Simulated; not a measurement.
**FeSb: the effect of exx share**

Crystal: FeSb.

```
Sb Fe
1.0
     4.06000    0.00000    0.00000
    -2.03000    3.51606    0.00000
     0.00000    0.00000    5.13000
Sb Fe
2 2
Cartesian
  2.0300 1.1720 3.8475
  0.0000 2.3440 1.2825
  0.0000 0.0000 2.5650
  0.0000 0.0000 0.0000
```

Alike in all runs:

* Program: an electronic-structure code
* Task: single point
* Functional: r2SCAN0 form with a typed share of exact exchange
* Potentials or basis: built-in PAW
* Cutoff: 500 eV (not typed: the program's choice for these potentials)
* k mesh: 4 × 4 × 3
* Occupations: fermi-dirac, width 0.05 eV
* Spin: collinear spin, ferromagnetic start
* Starting moments: [0.0, 0.0, 3.0, 3.0] μB
* Share of exact exchange: 0.5

Question: One run gave: pressure 9.6 GPa; moment 5.72 μB. Which exx share did it use?
A. 0.35
B. 0.25
C. 0.15
D. 0.5
E. 0.1

Answer: C.

| exx share | functional | pressure (GPa) | moment (μB) |
| --- | --- | --- | --- |
| 0 | r2SCAN0 form with a typed share of exact exchange | 3.0 | 4.79 |
| 0.1 | r2SCAN0 form with a typed share of exact exchange | 2.5 | 4.88 |
| 0.15 | r2SCAN0 form with a typed share of exact exchange | 9.6 | 5.72 |
| 0.25 | r2SCAN0 | 13.3 | 6.09 |
| 0.35 | r2SCAN0 form with a typed share of exact exchange | 17.6 | 6.33 |
| 0.5 | r2SCAN0 form with a typed share of exact exchange | 20.8 | 6.13 |

Caveats: all runs use coarse meshes; the magnetic or orbital state may not be the lowest; only a ferromagnetic start was run, and an antiferromagnetic order may lie lower in energy; the PAW data sets come from PBE, with cores solved anew for the run's functional, which leaves a small shift of forces and pressure; the thresholds are loose for stress (some runs).

Timing: 6 timed runs behind this (inputs of 4 atoms) needed 60 s to 3.3 min of wall time each (median 2.6 min), on 2 threads of Intel Xeon Platinum 8488C (Sapphire Rapids). Among them: r2SCAN0 single point, 3 min. Launch command: `dft run input.yaml --threads 2 --pin off --max-ram 5632MiB --backend cpu --events-out ev --progress --plain --runs-dir out`. The hosts were shared, and the program was a development build.
